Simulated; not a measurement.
**AlPt: zone-centre modes**

Level of theory: DFT PBE, scalar-relativistic, plane waves, PAW. Cutoff 420 eV, 8×8×8 k-points (Γ-centred), Fermi-Dirac smearing of 0.15 eV. No spin polarisation. Phonons by linear response, acoustic sum rule imposed.

Relaxed structure:
```xyz
8
Lattice="4.9175 0.0000 0.0000 0.0000 4.9175 0.0000 0.0000 0.0000 4.9175" Properties=species:S:1:pos:R:3 pbc="T T T"
Al    4.1507    4.1507    4.1507
Al    3.2256    0.7668    1.6919
Al    1.6919    3.2256    0.7668
Al    0.7668    1.6919    3.2256
Pt    0.7617    0.7617    0.7617
Pt    1.6970    4.1558    3.2205
Pt    3.2205    1.6970    4.1558
Pt    4.1558    3.2205    1.6970
```

It was relaxed at this level from a Materials Project cell. In a metal, frequencies depend on the k mesh and the smearing, soft modes most. Spin–orbit coupling is left out, which matters for heavy elements.

Question: Is this structure stable against zone-centre distortions?

Answer: Yes, at Γ: no optical mode is imaginary. Strains and other wave vectors aren't tested by this run.

Question: List the optical modes at Γ (i marks imaginary ones).

Answer:
```csv
frequency (cm⁻¹),degeneracy
90,1
102,2
102,3
116,3
242,3
252,2
288,1
290,3
326,3
```

Timing: the PBE phonon run behind this took 11 min (wall time) on one thread of Intel Xeon Platinum 8375C (Ice Lake), with a peak memory of 1.9 GiB. Command: `dft run input.yaml --threads 1 --pin off --max-ram 2560MiB --backend cpu --events-out ev --progress --plain --runs-dir out`. The host was shared, and the program was a development build.
